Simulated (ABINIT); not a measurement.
**Zr in ABINIT: convergence with boxcutmin**

Zr:

```
Zr
1.0
    -1.84427    1.86024    1.77457
     1.87912   -1.87150    1.82068
     1.75054    1.77777   -1.78583
Zr
1
Direct
  0.02239 0.99601 0.01201
```

The cell isn't the ideal one: cell strained at random at fixed volume.

- Program: ABINIT 10.8.3 (patched build)
- Task: single point
- Functional: PBE
- Potentials or basis: PseudoDojo NC SR PBE v0.5 stringent
- Cutoff: 898 eV
- k mesh: 10 × 10 × 10
- Occupations: methfessel-paxton, width 0.1 eV
- Spin: no spin polarisation

These are the settings of the first run; the series varies boxcutmin, with any setting tied to it.

Hardware: 4 MPI ranks on Arm Neoverse V1, on a shared host.

```
boxcutmin  energy less the tightest run (meV/atom)  SCF cycles  CPU time (s)
      1.3                                    -0.03           8           100
      1.5                                    -0.01           8           110
      1.7                                     0.00           8           140
     1.85                                     0.00           8           150
        2                                     0.00           8           150
      2.3                                     0.00           8           210
      2.7                                     0.00           8           350
```

Against the tightest run, the energy stays within 1 meV/atom from 1.3 on. The tightest run that finished is the yardstick and may itself not be fully converged.
